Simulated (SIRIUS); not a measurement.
LaSb:

```
La Sb
1.0
     0.00000    3.24500    3.24500
     3.24500    0.00000    3.24500
     3.24500    3.24500    0.00000
La Sb
1 1
Direct
  0.00000 0.00000 0.00000
  0.50000 0.50000 0.50000
```

- Program: SIRIUS 7.12.0
- Task: single point
- Functional: PBE
- Potentials or basis: all-electron FP-LAPW
- Cutoff: 168 eV
- Basis: apw+lo standard
- k mesh: 7 × 7 × 7
- Occupations: fermi-dirac, width 0.05 eV
- Spin: no spin polarisation

On this cell: largest force zero by symmetry; band gap on the k mesh none (metal or under the smearing width).

The same run follows on a disturbed copy (atoms moved at random):

```
CELL_PARAMETERS angstrom
0.00000 3.24500 3.24500
3.24500 0.00000 3.24500
3.24500 3.24500 0.00000
ATOMIC_POSITIONS crystal
La 0.99346 0.99185 0.01629
Sb 0.49396 0.49807 0.50221
```

**Question.** What changes?

**Answer.** The energy (extrapolated to zero smearing) moves by +2.8 meV/atom; largest force 0.203 eV/Å; band gap on the k mesh none (metal or under the smearing width).

Forces in eV/Å, atoms in the order of the input:
```
La  -0.094 -0.161  0.080
Sb   0.094  0.161 -0.080
```

Run times: of two timed runs behind this (PBE single point; inputs of 2 atoms), the shorter took 63 s of wall time and the longer 3.6 min, on one thread of Intel Xeon 6975P-C (Granite Rapids). The hosts were shared with other jobs.
